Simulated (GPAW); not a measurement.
Runs of GPAW 26.7.0 on ScS. The structure is cubic, space group Fm-3m (No. 225). The conventional cell has a = 5.166 Å, b = 5.166 Å, c = 5.166 Å, α = 90.00°, β = 90.00°, γ = 90.00°. Sc (site symmetry m-3m) is surrounded by 6 S at 2.58 Å. Around S (site symmetry m-3m) lie 6 Sc at 2.58 Å. 

| task | level | potentials or basis | cell | smearing | optimizer | fmax | max steps | target pressure | convergence | gap on the mesh (eV) | pressure (GPa) | relaxed volume (Å³/atom) |
| --- | --- | --- | --- | --- | --- | --- | --- | --- | --- | --- | --- | --- |
| single point | PBE | GPAW PAW data sets (gpaw-data 1.2.1), pw | as given | gaussian 0.011 eV | - | - | - | - | - | none | 2.8 | - |
| relaxation of cell and atoms | RPBE+D4 | the program's PAW data sets (release 1.2.1) made for this functional, pw | relaxed to 1 GPa | fermi-dirac 0.05 eV | BFGS | 0.05 eV/Å | 100 | 1 GPa | density=1e-05 forces=0.0001 | none | 1.1 | - |
| relaxation of cell and atoms | revPBE+D3(BJ) | the program's PAW data sets (release 1.2.1) made for this functional, pw | relaxed | fermi-dirac 0.05 eV | FIRE | 0.05 eV/Å | 60 | - | density=1e-05 forces=0.0001 | none | -0.4 | (b) |
| relaxation of cell and atoms | BLYP+D4 | PAW data sets generated in the run's folder for this functional, pw | relaxed to -1 GPa | fermi-dirac 0.05 eV | BFGS | 0.01 eV/Å | 40 | -1 GPa | density=1e-05 forces=0.0001 | none | -1.0 | - |
| single point | PBE | GPAW PAW data sets (gpaw-data 1.2.1), pw | as given | gaussian 0.012 eV | - | - | - | - | - | none | 2.8 | - |
| band structure | PBEsol | PAW data sets generated in the run's folder for this functional, pw | as given | fermi-dirac 0.05 eV | - | - | - | - | - | - | -1.2 | - |
| single point | PBE | GPAW PAW data sets (gpaw-data 1.2.1), pw | as given | gaussian 0.029 eV | - | - | - | - | - | none | 2.8 | - |
| band structure | BLYP | PAW data sets generated in the run's folder for this functional, pw | as given | fermi-dirac 0.05 eV | - | - | - | - | - | - | 7.8 | - |
| band structure | revPBE | the program's PAW data sets (release 1.2.1) made for this functional, pw | as given | fermi-dirac 0.05 eV | - | - | - | - | - | - | 5.0 | - |
| single point | LDA | the program's PAW data sets (release 1.2.1) made for this functional, pw | as given | gaussian 0.02 eV | - | - | - | - | - | none | -4.5 | - |
| relaxation of cell and atoms | revPBE | the program's PAW data sets (release 1.2.1) made for this functional, pw | relaxed | fermi-dirac 0.05 eV | LBFGS | 0.05 eV/Å | 100 | - | density=1e-05 forces=0.0001 | none | 0.2 | 18.05 |
| relaxation of cell and atoms | RPBE | the program's PAW data sets (release 1.2.1) made for this functional, pw | relaxed | fermi-dirac 0.05 eV | BFGS | 0.05 eV/Å | 40 | - | density=1e-05 forces=0.0001 | none | 0.2 | (a) |

Alike in all rows: no spin polarisation; k mesh 9 × 9 × 9; cutoff (eV) 600.

Task: Fill in the values left out.

Result: (a) 18.17; (b) 16.76.

Caveats: the real-space grid changes only in steps as the cell moves (some runs); pairwise dispersion overbinds metals, which lowers pressure and volume (some runs).

A gap of «none» marks a metal or a gap under the smearing width.

Timing: 12 timed runs behind this (inputs of 2 atoms) took 16 s to 1.8 min of wall time each (median 48 s), on one thread of Arm Neoverse V1. Of these: LDA single point, 16 s; revPBE band structure, 43 s; revPBE cell relaxation, 51 s; RPBE cell relaxation, 54 s; BLYP band structure, 91 s; BLYP+D4 cell relaxation, 1.8 min. The times give a sense of scale, and aren't a controlled comparison. The hosts were shared with other jobs.
